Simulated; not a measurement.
Input of a run:

File input.yaml:

```yaml
crystal:
  lattice:
    - [3.37170019, 0.0, 0.0]
    - [-1.68585009, 2.91997802, 0.0]
    - [0.0, 0.0, 5.38549882]
  atoms:
    - { symbol: Mn, position: [0.3333333333, 0.6666666667, 0.01096] }
    - { symbol: Mn, position: [0.6666666667, 0.3333333333, 0.51096] }
    - { symbol: O, position: [0.3333333333, 0.6666666667, 0.37547] }
    - { symbol: O, position: [0.6666666667, 0.3333333333, 0.87547] }
hamiltonian:
  xc: pbesol
  pseudopotentials: { kind: paw }
  hubbard: { sites: [{ species: Mn, l: d, u_eff: 7.0 }] }
kpoints:
  mp_grid: { grid: [6, 6, 4] }
scf:
  occupations: { method: gaussian, width: 0.05 }
output:
  forces: true
  stress: true
  eigenvalues: true
```

Potentials or basis: built-in PAW.

Launch:

```sh
$ dft run input.yaml --threads 2 --pin off --max-ram 5632MiB --backend cpu --events-out ev --progress --plain --runs-dir out
```

Q: What does it give for the largest force?

A: 1.747 eV/Å.

Q: Predict the band gap on the k mesh.

A: None (metal or under the smearing width).

Q: Predict the pressure.

A: -21.2 GPa.

Eigenvalues of the final occupation matrices:
| site | spin | trace | eigenvalues |
| --- | --- | --- | --- |
| site 1 | 1 | 2.76 | 0.11 0.33 0.33 0.99 0.99 |
| site 2 | 1 | 2.76 | 0.11 0.33 0.33 0.99 0.99 |

Caveat: the pressure holds a Pulay correction of +0.5 GPa for the finite cutoff; the run has no spin polarisation; U without spin polarisation on a metal has little footing; the PAW data sets come from PBE, with cores solved anew for the run's functional, which leaves a small shift of forces and pressure; forces of over 1 eV/Å show positions far from the minimum, so gaps and moduli don't describe the material at rest. Spin polarisation is off, so any magnetic state and its effect on volume and gap are missing.

Time and hardware: the PBEsol+U single point behind this (4 atoms in its input) took 3.4 s (wall time) on 2 threads of Arm Neoverse V1, with a peak memory of 0.34 GiB. The host was shared, and the program was a development build.
